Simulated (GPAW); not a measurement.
# SnTe (Fm-3m) in GPAW: settings compared

One crystal, SnTe, is run at these levels: vdW-DF, LDA, PBE, C09-vdW, TASK, r4SCAN; tasks: equation of state, band structure.

All numbers are computed with GPAW 26.7.0; they aren't measurements. Logs are shortened: lines on timing, memory, paths and dates and some standing lists are left out, and cuts for length are marked. The log counts tension as positive stress, the text compression.

**Measured values to compare with.**

From a printed reference work, textbook, for a bulk crystal of SnTe at 300 K: band gap 0.18 eV (direct).

The results are compared with them further down.

## Step 1: Starting point

Symmetry: Fm-3m, No. 225, cubic system. The conventional cell has a = 6.302 Å, b = 6.302 Å, c = 6.302 Å, α = 90.00°, β = 90.00°, γ = 90.00°. Te (site symmetry m-3m) is surrounded by 6 Sn at 3.15 Å. Sn (site symmetry m-3m) has 6 Te at 3.15 Å as nearest neighbours.

## Step 2: Equation of state, vdW-DF

run.py

```python
from ase.eos import EquationOfState
from ase.io import Trajectory, read
from ase.units import GPa
from gpaw import GPAW, PW

atoms = read('SnTe.xyz')

traj = Trajectory('eos.traj', 'w')
volumes, energies = [], []
for x in [0.94, 0.96, 0.98, 1.0, 1.02, 1.04, 1.06]:
    a = atoms.copy()
    a.set_cell(atoms.cell * x**(1 / 3), scale_atoms=True)
    calc = GPAW(mode=PW(600),
                xc={'name': 'vdW-DF', 'backend': 'libvdwxc'},
                kpts={'size': (6, 6, 6), 'gamma': True},
                occupations={'name': 'fermi-dirac', 'width': 0.05},
                nbands=19,
                convergence={'density': 1e-05, 'energy': 1e-05},
                maxiter=150,
                txt=f'eos-{x:.2f}.txt')
    a.calc = calc
    energies.append(a.get_potential_energy(force_consistent=True))
    volumes.append(a.get_volume())
    calc.write(f'eos-{x:.2f}.gpw')
    traj.write(a)
    print(f'{x:.2f} {volumes[-1]:10.4f} A^3 {energies[-1]:14.6f} eV', flush=True)

v0, e0, B = EquationOfState(volumes, energies, eos='birchmurnaghan').fit()
print(f'V0 = {v0:.4f} A^3, E0 = {e0:.6f} eV, B0 = {B / GPa:.2f} GPa')
```

SnTe.xyz

```xyz
2
Lattice="0.0000000000 3.1508500000 3.1508500000 3.1508500000 0.0000000000 3.1508500000 3.1508500000 3.1508500000 0.0000000000" Properties=species:S:1:pos:R:3 pbc="T T T"
Te     3.1508500000      3.1508500000      3.1508500000
Sn     0.0000000000      0.0000000000      0.0000000000
```

Potentials or basis: GPAW PAW data sets (gpaw-data 1.2.1), pw.

On the command line:

```
$ OMP_NUM_THREADS=1 python run.py
```

The program printed:

```text
__  _  _
 | _ |_)|_||  |
 |__||  | ||/\| - 26.7.0

Input parameters:
  mode=PW(ecut=600.0),
  convergence={'density': 1e-05, 'energy': 1e-05},
  kpts=MonkhorstPack(size=(6, 6, 6), gamma=True),
  maxiter=150,
  nbands=19,
  occupations=Occupations(name='fermi-dirac', width=0.05),
  xc=XC(name='vdW-DF', backend='libvdwxc')

Diagonalizing LCAO Hamiltonian
Converting LCAO to pw mode

                Te

       Sn

Atoms  # Å, Bohr magnetons
|   | symbol |        x |        y |        z |    initial magnetic moments |
|---|--------|----------|----------|----------|-----------------------------|
| 0 |     Te | 3.108266 | 3.108266 | 3.108266 | ( 0.0000,  0.0000,  0.0000) |
| 1 |     Sn | 0.000000 | 0.000000 | 0.000000 | ( 0.0000,  0.0000,  0.0000) |

Unit cell  # Å
| periodic |        x |        y |        z |  lengths |    angles |
|----------|----------|----------|----------|----------|-----------|
|      yes | 0.000000 | 3.108266 | 3.108266 | 4.395752 | 60.000000 |
|      yes | 3.108266 | 0.000000 | 3.108266 | 4.395752 | 60.000000 |
|      yes | 3.108266 | 3.108266 | 0.000000 | 4.395752 | 60.000000 |

Number of symmetries: 48
Symmetry operations  # r_c * U_cc + t_c -> r_c
|    | kind |            matrix            |
|----|------|------------------------------|
|  0 |  σ   |  1, 0, 0,  1, 0,-1,  1,-1, 0 |
|  1 |  C2  |  1, 0, 0,  1,-1, 0,  1, 0,-1 |
|  2 |  E   |  1, 0, 0,  0, 1, 0,  0, 0, 1 |
|  3 |  σ   |  1, 0, 0,  0, 0, 1,  0, 1, 0 |
|  4 |  C4  |  1, 0,-1,  1, 0, 0,  1,-1, 0 |
|  5 |  S6  |  1, 0,-1,  1,-1, 0,  1, 0, 0 |
|  6 |  σ   |  1, 0,-1,  0, 1,-1,  0, 0,-1 |
|  7 |  C3  |  1, 0,-1,  0, 0,-1,  0, 1,-1 |
|  8 |  S6  |  1,-1, 0,  1, 0, 0,  1, 0,-1 |
|  9 |  C4  |  1,-1, 0,  1, 0,-1,  1, 0, 0 |
| 10 |  C3  |  1,-1, 0,  0,-1, 1,  0,-1, 0 |
| 11 |  σ   |  1,-1, 0,  0,-1, 0,  0,-1, 1 |
| 12 |  σ   |  0, 1, 0,  1, 0, 0,  0, 0, 1 |
| 13 |  C4  |  0, 1, 0,  0, 1,-1, -1, 1, 0 |
| 14 |  C3  |  0, 1, 0,  0, 0, 1,  1, 0, 0 |
| 15 |  S6  |  0, 1, 0, -1, 1, 0,  0, 1,-1 |
| 16 |  C2  |  0, 1,-1,  1, 0,-1,  0, 0,-1 |
| 17 |  σ   |  0, 1,-1,  0, 1, 0, -1, 1, 0 |
| 18 |  S4  |  0, 1,-1,  0, 0,-1,  1, 0,-1 |
| 19 |  C4  |  0, 1,-1, -1, 1, 0,  0, 1, 0 |
| 20 |  C3  |  0, 0, 1,  1, 0, 0,  0, 1, 0 |
| 21 |  σ   |  0, 0, 1,  0, 1, 0,  1, 0, 0 |
| 22 |  S6  |  0, 0, 1,  0,-1, 1, -1, 0, 1 |
| 23 |  C4  |  0, 0, 1, -1, 0, 1,  0,-1, 1 |
| 24 |  S4  |  0, 0,-1,  1, 0,-1,  0, 1,-1 |
| 25 |  C3  |  0, 0,-1,  0, 1,-1,  1, 0,-1 |
| 26 |  C2  |  0, 0,-1,  0,-1, 0, -1, 0, 0 |
| 27 |  S6  |  0, 0,-1, -1, 0, 0,  0,-1, 0 |
| 28 |  S4  |  0,-1, 1,  1,-1, 0,  0,-1, 0 |
| 29 |  C4  |  0,-1, 1,  0, 0, 1, -1, 0, 1 |
| 30 |  C2  |  0,-1, 1,  0,-1, 0,  1,-1, 0 |
| 31 |  σ   |  0,-1, 1, -1, 0, 1,  0, 0, 1 |
| 32 |  C3  |  0,-1, 0,  1,-1, 0,  0,-1, 1 |
| 33 |  S6  |  0,-1, 0,  0, 0,-1, -1, 0, 0 |
| 34 |  S4  |  0,-1, 0,  0,-1, 1,  1,-1, 0 |
| 35 |  C2  |  0,-1, 0, -1, 0, 0,  0, 0,-1 |
| 36 |  C2  | -1, 1, 0,  0, 1, 0,  0, 1,-1 |
| 37 |  S6  | -1, 1, 0,  0, 1,-1,  0, 1, 0 |
| 38 |  S4  | -1, 1, 0, -1, 0, 1, -1, 0, 0 |
| 39 |  C3  | -1, 1, 0, -1, 0, 0, -1, 0, 1 |
| 40 |  S6  | -1, 0, 1,  0, 0, 1,  0,-1, 1 |
| 41 |  C2  | -1, 0, 1,  0,-1, 1,  0, 0, 1 |
| 42 |  C3  | -1, 0, 1, -1, 1, 0, -1, 0, 0 |
| 43 |  S4  | -1, 0, 1, -1, 0, 0, -1, 1, 0 |
| 44 |  C2  | -1, 0, 0,  0, 0,-1,  0,-1, 0 |
| 45 |  i   | -1, 0, 0,  0,-1, 0,  0, 0,-1 |
| 46 |  σ   | -1, 0, 0, -1, 1, 0, -1, 0, 1 |
| 47 |  C2  | -1, 0, 0, -1, 0, 1, -1, 1, 0 |

BZ-sampling:
  Number of BZ points: 216
  Number of IBZ points: 16

  Monkhorst-Pack size: [6, 6, 6]
  Monkhorst-Pack shift: [0.08333333333333333, 0.08333333333333333, 0.08333333333333333]

K-points  # in reciprocal-cell coordinates
|     |                                coordinates |     weight |
|-----|--------------------------------------------|------------|
|   0 | (  0.00000000,   0.00000000,   0.00000000) | 0.00462963 |
|   1 | (  0.16666667,   0.16666667,   0.00000000) | 0.02777778 |
|   2 | (  0.16666667,   0.16666667,   0.16666667) | 0.03703704 |
|   3 | (  0.33333333,   0.16666667,   0.16666667) | 0.05555556 |
|   4 | (  0.33333333,   0.33333333,  -0.33333333) | 0.05555556 |
|   5 | (  0.33333333,   0.33333333,   0.00000000) | 0.02777778 |
|   6 | (  0.33333333,   0.33333333,   0.16666667) | 0.11111111 |
|   7 | (  0.33333333,   0.33333333,   0.33333333) | 0.03703704 |
|   8 | (  0.50000000,   0.33333333,  -0.33333333) | 0.11111111 |
|   9 | (  0.50000000,   0.33333333,  -0.16666667) | 0.05555556 |
| ... |                                            |            |
|  15 | (  0.50000000,   0.50000000,   0.50000000) | 0.01851852 |

Plane wave coefficients: 2044
Cutoff: 600.0 eV

Spin-components: 1 (collinear spins)
Bands:           19
Projectors:      11
Spin-degeneracy: 2
Datatype:        complex128

Parallelization:
  kpt:    1
  domain: 1
  band:   1

Density:
  Valence electrons: 20.0
  Components: 1
  Grid points: [25 25 25]
  Charge: 0.0  # |e|

Potential:
  Grid points: [25 25 25]

species:
  Te:
    name:    Tellurium
    Z:       52.0
    valence: 6
    core:    46
    charge:  0.0  # [|e|]
    compensation charges:
      type: gauss
      rc: 0.36  # [Å]
      lmax: 2
    cutoffs:
      filter: 2.09  # [Å]
      core: 3.17  # [Å]
    projectors
    | kind |    occ | energy [eV] | rcut [Å] |
    |------|--------|-------------|----------|
    |   5s |  2.000 |     -15.027 |    1.180 |
    |   5p |  4.000 |      -5.913 |    1.196 |
    |    s |        |      12.185 |    1.180 |
    |    p |        |      21.299 |    1.196 |
    |    d |        |       0.000 |    1.238 |

    Using partial waves for Te as LCAO basis

  Sn:
    name:    Tin
    Z:       50.0
    valence: 14
    core:    36
    charge:  0.0  # [|e|]
    compensation charges:
      type: gauss
      rc: 0.38  # [Å]
      lmax: 2
    cutoffs:
      filter: 2.23  # [Å]
      core: 2.35  # [Å]
    projectors
    | kind |    occ | energy [eV] | rcut [Å] |
    |------|--------|-------------|----------|
    |   5s |  2.000 |     -10.469 |    1.201 |
    |   5p |  2.000 |      -3.642 |    1.270 |
    |   4d | 10.000 |     -25.826 |    1.185 |
    |    s |        |      16.742 |    1.201 |
    |    p |        |      23.569 |    1.270 |
    |    d |        |       1.385 |    1.185 |

    Using partial waves for Sn as LCAO basis

Reference energy: -352814.385549  # eV

eigensolver:
  PPCG
  Converge bands: occupied
  niter=2

density mixing:
  MSR1-Mixer
  Pratt-step length: 0.05
  Maximum mixing coefficient: 0.75
  Old densities: 10
  SVD Regularization: 0.005
  Good broyden scale: 1.0
  Trust region scale: 1.0
  Backstep threshold: 4.0
  History deletion threshold: 6.0
  Fourier metric: weight=20.0, sigma=0.015

occupation numbers:
  Fermi-Dirac:
    width: 0.0500  # eV

poisson solver:
  ecut: 4800.0  # eV

xc functional:
  name: vdW-DF with libvdwxc
  Mode: serial
  Semilocal: GGA_X_PBE_R+LDA_C_PW with 2 nearest neighbor stencil
  Local blocksize: 50 x 50 x 50
  PAW datasets: revPBE

convergence criteria:
- Maximum integral of absolute [dens]ity change: 1e-05 electrons / valence electron
- Maximum [total energy] change in last 3 cyles: 1e-05 eV / valence electron
- Maximum integral of absolute [eigenst]ate change: 4e-08 eV^2 / valence electron
maximum number of iterations: 150

SCF iterations
|iter     | |      energy | eigst |  dens |
|---------|-|-------------|-------|-------|
|iter:   1| | -121.617322 | -0.17 |       |
|iter:   2| | -121.614090 | -2.16 | -1.45 |
|iter:   3| | -121.599389 | -2.34 | -1.49 |
|iter:   4| | -121.602600 | -3.60 | -2.05 |
|iter:   5| | -121.603201 | -4.44 | -2.53 |
|iter:   6| | -121.603279 | -5.70 | -3.20 |
|iter:   7| | -121.603285c| -6.43 | -3.87 |
|iter:   8| | -121.603286c| -7.29 | -4.53 |
|iter:   9| | -121.603286c| -7.96c| -5.25c|

Converged in 9 steps
Energy contributions relative to reference atoms: (reference = -352814.385549)

Energy contributions:
  Kinetic:          25.363802
  Coulomb:         -23.578364
  Zero:             -0.227483
  External:          0.000000
  Xc:             -123.159890
  Entropy:          -0.002701
  Spinorbit:         0.000000
  ----------------------------
  Free energy:    -121.604636
  Extrapolated:   -121.603286

dipole moment: (-20.945725, -20.945725, -20.945725)  # |e|*Ang

Fermi level: 7.225
Eigenvalues  # (at kpt = [0.000, 0.000, 0.000])
| band index |      eig [eV] | occ [0-2] |
|------------|---------------|-----------|
|          0 |       -15.222 |     2.000 |
|        ... |               |           |
|          2 |       -15.211 |     2.000 |
|          3 |       -15.211 |     2.000 |
|          4 |       -15.211 |     2.000 |
|          5 |        -6.001 |     2.000 |
|          6 |         2.572 |     2.000 |
|          7 |         4.784 |     2.000 |
[... 9 lines left out ...]
|         17 |        14.099 |     0.000 |
|         18 |        14.137 |     0.000 |

Gap: 0.093 eV
Transition (v -> c):
  (s=0, k=15, n=9, [0.50, 0.50, 0.50]) -> (s=0, k=15, n=10, [0.50, 0.50, 0.50])
No difference between direct/indirect transitions
# Writing to eos-0.96.gpw (mode='')
```

stdout:

```text
0.94    58.8086 A^3    -121.536642 eV
0.96    60.0599 A^3    -121.604636 eV
0.98    61.3111 A^3    -121.662621 eV
1.00    62.5624 A^3    -121.710654 eV
1.02    63.8136 A^3    -121.749758 eV
1.04    65.0649 A^3    -121.780738 eV
1.06    66.3161 A^3    -121.804279 eV
<dir> UserWarning: The minimum volume of your fit is not in your volumes.  You may not have a minimum in your dataset!
  warnings.warn(
V0 = 70.3612 A^3, E0 = -121.834982 eV, B0 = 38.82 GPa
```

eos-0.94.txt:

```text
SCF iterations
|iter     | |      energy | eigst |  dens |
|---------|-|-------------|-------|-------|
|iter:   1| | -121.544946 | -0.16 |       |
|iter:   2| | -121.543009 | -2.16 | -1.46 |
|iter:   3| | -121.531661 | -2.34 | -1.50 |
|iter:   4| | -121.534710 | -3.60 | -2.06 |
|iter:   5| | -121.535259 | -4.48 | -2.55 |
|iter:   6| | -121.535348 | -5.54 | -3.19 |
|iter:   7| | -121.535354c| -6.33 | -3.88 |
|iter:   8| | -121.535355c| -7.29 | -4.56 |
|iter:   9| | -121.535355c| -7.91c| -5.23c|

Converged in 9 steps
Energy contributions relative to reference atoms: (reference = -352814.385549)

Energy contributions:
  Kinetic:          27.389997
  Coulomb:         -25.207078
  Zero:             -0.228995
  External:          0.000000
  Xc:             -123.487990
  Entropy:          -0.002575
  Spinorbit:         0.000000
  ----------------------------
  Free energy:    -121.536642
  Extrapolated:   -121.535355

dipole moment: (-20.800943, -20.800943, -20.800943)  # |e|*Ang

Fermi level: 7.499
Eigenvalues  # (at kpt = [0.000, 0.000, 0.000])
| band index |      eig [eV] | occ [0-2] |
|------------|---------------|-----------|
|          0 |       -14.970 |     2.000 |
|        ... |               |           |
|          2 |       -14.957 |     2.000 |
|          3 |       -14.957 |     2.000 |
|          4 |       -14.957 |     2.000 |
|          5 |        -5.900 |     2.000 |
|          6 |         2.933 |     2.000 |
|          7 |         4.992 |     2.000 |
[... 9 lines left out ...]
|         17 |        14.382 |     0.000 |
|         18 |        14.382 |     0.000 |

Gap: 0.160 eV
Transition (v -> c):
  (s=0, k=15, n=9, [0.50, 0.50, 0.50]) -> (s=0, k=15, n=10, [0.50, 0.50, 0.50])
No difference between direct/indirect transitions
# Writing to eos-0.94.gpw (mode='')
```

Wall time 96 s (1 thread of Arm Neoverse V1, shared host); peak memory 0.42 GiB.

Results:

- Equilibrium volume: 35.18 Å³/atom (rough: see the caveat)
- Bulk modulus: 39 GPa (rough)

Energy against volume, from the lowest point:
```tsv
volume (Å³/atom)	energy (meV/atom)
29.404	133.82
30.030	99.82
30.656	70.83
31.281	46.81
31.907	27.26
32.532	11.77
33.158	0.00
```

Caveat: the minimum lies near or beyond the end of the volumes run; the PAW data sets were made with another functional, which shifts forces and pressure a little.

## Step 3: Band structure, LDA

run.py

```python
from ase.dft.bandgap import bandgap
from ase.io import read, write
from ase.units import GPa
from gpaw import GPAW, PW

atoms = read('POSCAR')

calc = GPAW(mode=PW(600),
            xc='LDA',
            kpts={'size': (6, 6, 6), 'gamma': True},
            occupations={'name': 'fermi-dirac', 'width': 0.05},
            setups={'Te': '16'},
            nbands=-9,
            convergence={'density': 1e-05, 'energy': 1e-05},
            maxiter=150,
            txt='gpaw.txt')
atoms.calc = calc
energy = atoms.get_potential_energy()
forces = atoms.get_forces()
stress = atoms.get_stress()
calc.write('gs.gpw')
write('result.traj', atoms)
print(f'Energy: {energy:.6f} eV')
print('Forces (eV/A):')
print(forces.round(4))
print('Stress (GPa):', (stress / GPa).round(3))
print('Fermi level:', round(calc.get_fermi_level(), 4), 'eV')
print(f'Gap: {bandgap(calc)[0]:.4f} eV, direct: {bandgap(calc, direct=True)[0]:.4f} eV')

path = atoms.cell.bandpath('GXWKGLUWLK,UX', npoints=80, eps=1e-4)
bs_calc = calc.fixed_density(kpts=path, symmetry='off', nbands=-21,
                             convergence={'bands': 'CBM+6.0', 'eigenstates': 1e-6}, txt='bands.txt')
bs = bs_calc.band_structure()
bs.write('bs.json')
print(f'Gap on the path: {bandgap(bs_calc)[0]:.4f} eV')
```

POSCAR

```
SnTe
1.0
    0.0000000000      3.1508500000      3.1508500000
    3.1508500000      0.0000000000      3.1508500000
    3.1508500000      3.1508500000      0.0000000000
Te Sn
1 1
Direct
    0.5000000000      0.5000000000      0.5000000000
    0.0000000000      0.0000000000      0.0000000000
```

Potentials or basis: the program's PAW data sets (release 1.2.1) made for this functional, other valence, pw.

On the command line:

```
$ OMP_NUM_THREADS=1 python run.py
```

Wall time 81 s (1 thread of Arm Neoverse V1, shared host); peak memory 0.35 GiB.

It converged, with:

- Free energy: -9.0865 eV
- Pressure: -2.9 GPa
- Band gap on the k mesh: 0.17 eV, direct
- Band gap along the path: 0.13 eV, indirect (least direct gap 0.17 eV)

Levels at the corners of the path, in eV from the valence-band top:
```tsv
point	band 11	band 12	band 13	band 14	band 15	band 16	band 17	band 18	band 19	band 20
Γ	-12.73	-4.73	-2.02	-2.02	-2.02	3.42	3.42	3.42	4.73	4.73
X	-11.17	-6.49	-5.46	-3.62	-3.62	2.17	4.97	4.97	6.37	8.93
W	-11.08	-7.36	-4.71	-4.71	-0.73	0.84	4.61	4.61	6.12	6.12
K	-11.13	-7.40	-5.06	-3.13	-2.65	3.02	3.09	4.24	5.54	8.17
Γ	-12.73	-4.73	-2.02	-2.02	-2.02	3.42	3.42	3.42	4.73	4.73
L	-11.46	-8.28	-1.67	-1.67	0.00	0.17	0.35	0.35	7.90	8.73
U	-11.13	-7.40	-5.06	-3.13	-2.65	3.02	3.09	4.24	5.54	8.17
W	-11.08	-7.36	-4.71	-4.71	-0.73	0.84	4.61	4.61	6.12	6.12
L	-11.46	-8.28	-1.67	-1.67	0.00	0.17	0.35	0.35	7.90	8.73
K	-11.13	-7.40	-5.06	-3.13	-2.65	3.02	3.09	4.24	5.54	8.17
U	-11.13	-7.40	-5.06	-3.13	-2.65	3.02	3.09	4.24	5.54	8.17
X	-11.17	-6.49	-5.46	-3.62	-3.62	2.17	4.97	4.97	6.37	8.93
```

Caveat: spin-orbit coupling is left out, which moves the levels of the heavy elements.

[end of part 1 of 3]
